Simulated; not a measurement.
Quadrupolar parameters in KAlH₄

The cell is a computed structure from the Materials Project (it need not be an observed phase), atoms as given.

```
CELL_PARAMETERS angstrom
8.76807 0.00000 0.00000
0.00000 5.72013 0.00000
0.00000 0.00000 7.27133
ATOMIC_POSITIONS crystal
K 0.82354 0.75000 0.83463
K 0.17646 0.25000 0.16537
K 0.67646 0.25000 0.33463
K 0.32354 0.75000 0.66537
Al 0.56879 0.25000 0.82055
Al 0.43121 0.75000 0.17945
Al 0.93121 0.75000 0.32055
Al 0.06879 0.25000 0.67945
H 0.92215 0.97936 0.18920
H 0.07785 0.47936 0.81080
H 0.57785 0.02064 0.68920
H 0.42215 0.52064 0.31080
H 0.07785 0.02064 0.81080
H 0.92215 0.52064 0.18920
H 0.42215 0.97936 0.31080
H 0.57785 0.47936 0.68920
H 0.71594 0.25000 0.95567
H 0.28406 0.75000 0.04433
H 0.78406 0.75000 0.45567
H 0.21594 0.25000 0.54433
H 0.09002 0.75000 0.43398
H 0.90998 0.25000 0.56602
H 0.40998 0.25000 0.93398
H 0.59002 0.75000 0.06602
```

Atom numbers follow the list; atoms alike are taken as one site, whose name carries the number of the first.

All values are calculated (DFT, LDA, plane waves and PAW, scalar-relativistic, 420 eV cutoff, Γ-centred 3×5×4 k-points, Fermi–Dirac smearing 0.02 eV), not measured.

V_zz is the principal component of the electric field gradient with the largest magnitude, η = (V_xx − V_yy)/V_zz and C_Q = eQV_zz/h. Directions are in the Cartesian axes of the cell vectors above, for the atom listed; none is given where the gradient is under 0.02 or η is above 0.95.

Question: Give the quadrupolar parameters of the distinct sites.

Answer: 

```csv
site,first atom,first shell,V_zz (10²¹ V/m²),η,"direction of V_zz (x, y, z)"
K,1,10 H at 2.65–3.14 Å,-0.57,0.54,1.00 0.00 -0.01
Al,5,4 H at 1.62 Å,-0.36,0.45,1.00 0.00 0.02
H9,9,1 Al at 1.62 Å; also 3 K at 2.72–3.02 Å,0.88,0.04,-0.03 0.82 -0.58
H17,17,1 Al at 1.62 Å; also 3 K at 2.78–3.14 Å,0.89,0.03,0.78 0.00 0.63
H21,21,1 Al at 1.62 Å; also 1 K at 2.65 Å,1.01,0.00,0.85 0.00 0.52
```

At H9, H17 and H21 V_zz points along its bond to Al (within 2°) in each case.

Hardware: 1 thread of Arm Neoverse V2 (aarch64; 8 cores open to the job, memory cap 2.5 GiB, no GPU), a shared host with a load of 0.8 a core. Wall time 25 s, CPU time 25 s, peak memory 0.61 GiB.
